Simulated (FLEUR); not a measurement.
HgI2:

```
CELL_PARAMETERS angstrom
2.36680 -3.70415 0.00000
2.36680 3.70415 0.00000
0.00000 0.00000 13.94300
ATOMIC_POSITIONS crystal
Hg 0.34140 0.65860 0.50390
Hg 0.65860 0.34140 0.00390
I 0.59310 0.40690 0.37110
I 0.40690 0.59310 0.87110
I 0.08940 0.91060 0.63680
I 0.91060 0.08940 0.13680
```

Base run:

- Program: FLEUR MaX-R8.1 (later development tree)
- Functional: LDA
- Potentials or basis: all-electron
- Basis: FLAPW
- Kmax: 4.39 1/bohr
- k mesh: 7 × 7 × 2
- Occupations: fermi-dirac, width 0.05 eV
- Spin: no spin polarisation

Its results: band gap on the k mesh 1.96 eV, indirect (least direct gap 2.09 eV).

**Question.** The run is repeated on the same cell with these changes: functional from LDA to r2SCAN. What comes out?

**Answer.** Band gap on the k mesh 2.42 eV, indirect (least direct gap 2.59 eV).

r2SCAN gives the wider gap, since meta-GGAs in the generalised Kohn-Sham scheme recover part of the derivative discontinuity.

Caveats: spin-orbit coupling is left out, which moves the levels of the heavy elements; the meta-GGA is that of a development version, with a GGA for the radial functions and cores and without core tails (some runs).

A k mesh can miss the band edges.

Wall-clock times with 6 atoms in the input: LDA band structure, 40 min on 4 MPI ranks of Arm Neoverse V1; r2SCAN band structure, 46 min on 4 MPI ranks of Arm Neoverse V2. Launch command: `inpgen -f crystal.txt -profile fastHighL; mpirun -n 4 fleur_MPI -pe_per_kpt 1; mpirun -n 4 fleur_MPI -pe_per_kpt 1 (bands)`. Each time covers all that its run computed. The hosts were shared with other jobs.
